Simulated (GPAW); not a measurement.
# ZnO (zincite): relaxation of cell and atoms with PBEsol+D4

The system is ZnO (zincite).

```
Zn O
1.0
     3.24931    0.00000    0.00000
    -1.62465    2.81398    0.00000
     0.00000    0.00000    5.20571
Zn O
2 2
Direct
  0.66667 0.33333 0.00000
  0.33333 0.66667 0.50000
  0.33333 0.66667 0.87901
  0.66667 0.33333 0.37901
```

* Program: GPAW 26.7.0
* Task: relaxation of cell and atoms
* Functional: PBEsol
* Dispersion: D4
* Potentials or basis: PAW data sets generated in the run's folder for this functional
* Cutoff: 800 eV
* Basis: pw
* k mesh: 6 × 6 × 4
* Occupations: fermi-dirac, width 0.05 eV
* Spin: no spin polarisation
* Maxiter: 150
* Optimizer: BFGS
* Fmax: 0.02 eV/Å
* Max steps: 60
* Convergence: density=1e-05 forces=0.0001

- Relaxed volume: 11.62 Å³/atom
- Relaxed cell: a = 3.220 Å, b = 3.220 Å, c = 5.175 Å, α = 90.00°, β = 90.00°, γ = 120.00°
- Space group after relaxing (to 0.05 Å): P6_3mc (No. 186)
- Energy gained by relaxing: 3.2 meV/atom
- Ionic steps: 5
- Pressure after relaxing: -0.1 GPa
- Largest force after relaxing: 0.004 eV/Å
- Band gap on the k mesh: 0.72 eV, direct
- Dispersion energy per atom: -0.139 eV

Forces on the atoms (eV/Å):
```
Zn   0.000  0.000  0.004
Zn   0.000  0.000  0.004
O    0.000  0.000 -0.004
O    0.000  0.000 -0.004
```

Stress tensor (GPa, compression positive):
```
-0.18  0.00  0.00
 0.00 -0.18  0.00
 0.00  0.00  0.16
```

The path:
```tsv
step	energy change (eV)	largest force (eV/Å)	pressure (GPa)	volume (Å³)
1	0.0000	0.0631	-3.44	47.60
2	-0.0029	0.0483	-3.08	47.47
3	-0.0124	0.0538	-0.14	46.50
4	-0.0125	0.0414	-0.19	46.51
5	-0.0128	0.0039	-0.07	46.47
```

Final structure:
```
Zn O
1.0
     3.22023    0.00000    0.00000
    -1.61012    2.78880    0.00000
     0.00000    0.00000    5.17494
Zn O
2 2
Direct
  0.66667 0.33333 0.99938
  0.33333 0.66667 0.49937
  0.33333 0.66667 0.87964
  0.66667 0.33333 0.37964
```

Levels at points of the mesh, in eV from the valence-band top:
| k point | band 15 | band 16 | band 17 | band 18 | band 19 | band 20 | band 21 | band 22 |
| --- | --- | --- | --- | --- | --- | --- | --- | --- |
| (0.00, 0.00, 0.00) | -0.83 | -0.10 | 0.00 | 0.00 | 0.72 | 5.19 | 8.18 | 12.86 |
| (0.00, 0.00, 0.50) | -0.41 | -0.41 | -0.41 | -0.41 | 3.42 | 3.42 | 10.03 | 10.03 |
| (0.50, 0.00, 0.00) | -2.91 | -2.37 | -1.34 | -0.88 | 5.78 | 6.74 | 7.48 | 8.58 |
| (0.50, 0.00, 0.50) | -1.58 | -1.58 | -1.42 | -1.42 | 5.61 | 5.61 | 8.48 | 8.48 |
| (0.50, 0.50, 0.00) | -2.91 | -2.37 | -1.34 | -0.88 | 5.78 | 6.74 | 7.48 | 8.58 |
| (0.50, 0.50, 0.50) | -1.58 | -1.58 | -1.42 | -1.42 | 5.61 | 5.61 | 8.48 | 8.48 |

It took 4.2 min on 1 thread of Arm Neoverse V2 (shared host), peak memory 0.38 GiB.

Caveat: the real-space grid changes only in steps as the cell moves. Expect the measured gap to be larger: semilocal functionals such as PBEsol lack the derivative discontinuity.
